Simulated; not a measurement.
CsCuO: input and output

Input file of the program:

```yaml
crystal:
  lattice:
    - [-5.11700215, 0.0, 0.0]
    - [0.0, -5.1502033, 2.96747893]
    - [0.0, 5.1502033, 2.96747893]
  atoms:
    - { symbol: O, position: [0.75, 0.1337, 0.8679] }
    - { symbol: O, position: [0.25, 0.8679, 0.1337] }
    - { symbol: Cs, position: [0.75, 0.6725, 0.3275] }
    - { symbol: Cs, position: [0.25, 0.3275, 0.6725] }
    - { symbol: Cu, position: [0.0, 0.0062, 0.0062] }
    - { symbol: Cu, position: [0.5, 0.0062, 0.0062] }
kpoints:
  mp_grid: { grid: [4, 4, 4], shift: [0, 0, 0] }
  band_path:
    path:
      - [0.0, 0.0, 0.0]
      - [0.0, -0.5, 0.5]
      - [0.0, -0.66700221, 0.33299779]
      - [0.0, -0.33299779, -0.33299779]
      - [0.0, 0.0, 0.0]
      - [0.5, 0.0, 0.0]
      - [0.5, -0.33299779, -0.33299779]
      - [0.5, -0.66700221, 0.33299779]
      - [0.5, -0.5, 0.5]
      - [0.0, -0.5, 0.5]
      - [0.0, 0.0, 0.0]
    npoints: 6
magnetization:
  spin_polarized: true
scf:
  occupations: { method: fermi_dirac }
  lower_state_search: "off"
  max_iter: 200
hamiltonian:
  pseudopotentials: { kind: paw }
  xc: r2scan
basis:
  ecutwfc: 500
  fft_grid_basis: typed
output:
  forces: true
  stress: true
  eigenvalues: true
  bader: true
  populations: true
  elf: true
  write_potential: true
  volumetric_format: npy
  dos:
    e_range: [-12, 8]
    de: 0.05
    projected: { site_lists: { Cs: [Cs], Cu: [Cu], O: [O] } }
checkpoint:
  read: saved_state
```

The run starts from an earlier solution of this cell. The state carries no moments; the state need not be the lowest.

Output (shortened):

```
Pseudopotentials: kind: paw
Pseudopotential: O, paw, valence charge 6, recommended cutoff 500 eV (meta_gga), O.paw
Pseudopotential: Cs, paw, valence charge 9, recommended cutoff 500 eV (meta_gga), Cs.paw
Pseudopotential: Cu, paw, valence charge 19, recommended cutoff 500 eV (meta_gga), Cu.paw
Functional definition: r2SCAN
  exchange = r2scan_x(k0 = k0, k1 = k1, a1 = a1)
  correlation = r2scan_c
Crystal: 6 atoms, lattice volume = 156.408 Å³
Basis set: ecut = 500 eV, 3935 PW (Γ), exchange–correlation on 160×180×180 points (64 copies of the dense FFT grid, shifted against one another)
Bands: 41, of which v1, the nominal top of the filled ones, is band 34 counted from 1 (33 counted from 0)
Symmetry: 4 space group operations
Space group: Ama2 (ITA 40), of the structure as read, at distance tolerance 5.4e-5 Å
k-points: 21 of 64 (time reversal used)
Initial density: read from a saved state, or passed on in memory by an earlier SCF of this step, an earlier step, the calling program or the single point that the run made first
Functional: x = r2scan, c = r2scan; τ floored in thin density (d = 2e-4 eV/Å³)
SCF iter   1: F=-25772.5471 eV  Δρ=2.90e-3  dr2=4.46e-3  dr2_τ=9.09e-4  dr2_m=0.00e0  M=0.000 μB ∫|m|=0.000 μB
SCF iter   2: F=-25772.5523 eV  Δρ=2.10e-3  dr2=1.98e-3  dr2_τ=9.68e-4  dr2_m=0.00e0  M=0.000 μB ∫|m|=0.000 μB
SCF iter   3: F=-25772.5537 eV  Δρ=1.05e-3  dr2=7.11e-4  dr2_τ=2.41e-4  dr2_m=0.00e0  M=0.000 μB ∫|m|=0.000 μB
SCF iter   4: F=-25772.5543 eV  Δρ=1.70e-4  dr2=9.63e-5  dr2_τ=7.67e-6  dr2_m=0.00e0  M=0.000 μB ∫|m|=0.000 μB
SCF iter   5: F=-25772.5544 eV  Δρ=3.79e-5  dr2=6.29e-6  dr2_τ=1.50e-7  dr2_m=0.00e0  M=0.000 μB ∫|m|=0.000 μB
SCF iter   6: F=-25772.5544 eV  Δρ=1.75e-5  dr2=1.61e-6  dr2_τ=2.07e-8  dr2_m=0.00e0  M=0.000 μB ∫|m|=0.000 μB
SCF iter   7: F=-25772.5544 eV  Δρ=3.15e-6  dr2=4.93e-8  dr2_τ=1.20e-9  dr2_m=0.00e0  M=0.000 μB ∫|m|=0.000 μB
Magnetization: 0.0000 μB (34.0000 up, 34.0000 down)
Absolute magnetization: 0.0000 μB (∫|ρ↑−ρ↓|)
Spin contamination: 0.0000 ħ² per cell (⟨S²⟩ above its minimum at these occupations)
Per-site moments (μB) at R_I (Å): [(0.0, 0.7730), (0.0, 0.7730), (0.0, 1.2337), (0.0, 1.2337), (0.0, 0.7730), (0.0, 0.7730)]
Free energy (F): -25772.5544 eV
Harris-Foulkes:  -25772.5544 eV  (|F-HF|=5.92e-8)
Internal energy: -25772.5541 eV  (E = F + TS)
E sigma→0 (E₀):  -25772.5542 eV
Entropy (-TS):   -0.0003 eV (-0.047 meV/atom)
Fermi energy:    7.0293 eV
--- Per-component energies (eV) ---
  E_band       = -1247.6006
  E_kinetic    = 1232.2735
  E_local      = -15674.3080  (includes V_loc(G=0)·N_el)
  E_nonlocal   = 947.3868
  E_hartree    = 7016.4245
  E_xc         = -637.6623
  E_vxc        = -734.1736  (∫ρ·V_xc dr)
  E_paw        = -13863.3475  (= ΣΔE_a)
  E_vpaw       = -1096.9687  (= ΣTr[D̂ρ^β])
  E_aug_tail   = 0.0022  (compensation charges beyond the density's cutoff)
  E_vtau       = 45.3216  (kinetic-family band-sum trace: ∫τ·v_τ [+ j·A + Jᵃ·Aᵃ] dr)
  E_ewald      = -4792.7570
  E_core_change = -0.5663  (= ΣΔE_core)
  E_smearing   = -0.0003  (= −TS)
--- Forces (eV/Å), atoms counted from 1 ---
  atom   1  O      0.0000     1.2582     0.0885
  atom   2  O      0.0000    -1.2582     0.0885
  atom   3  Cs     0.0000    -0.2569     0.0402
  atom   4  Cs     0.0000     0.2569     0.0402
  atom   5  Cu     0.0000     0.0000    -0.1287
  atom   6  Cu     0.0000     0.0000    -0.1287
--- Stress (GPa, compression-positive) ---
       -4.1642       0.0000       0.0000
        0.0000      -3.5151       0.0000
        0.0000       0.0000       1.0495
  P = ⅓ Tr σ = -2.2099 GPa (-22.099 kbar)
--- Löwdin populations: 6 sites ---
  site symbol       q [e]    m [muB]
     0      O      7.0962     0.0000
     1      O      7.0962     0.0000
     2     Cs      8.1752     0.0000
     3     Cs      8.1752     0.0000
     4     Cu     18.5059     0.0000
     5     Cu     18.5059     0.0000
  spilling = 0.0066 (of n_electrons = 68.0000)
--- Bader charges: 6 sites ---
  site symbol  charge [e]  shift [e]    m [muB]
     0      O     -1.2074     0.0051     0.0000
     1      O     -1.2074     0.0051     0.0000
     2     Cs      0.8046     0.0000     0.0000
     3     Cs      0.8046     0.0000     0.0000
     4     Cu      0.4029     0.0051     0.0000
     5     Cu      0.4029     0.0051     0.0000
```

Origin: a database entry at a rescaled volume. Caveats: the input typed no starting moments.

The run behind this (6 atoms in its input) needed 99 s on one thread (processor not recorded). The program was a development build.
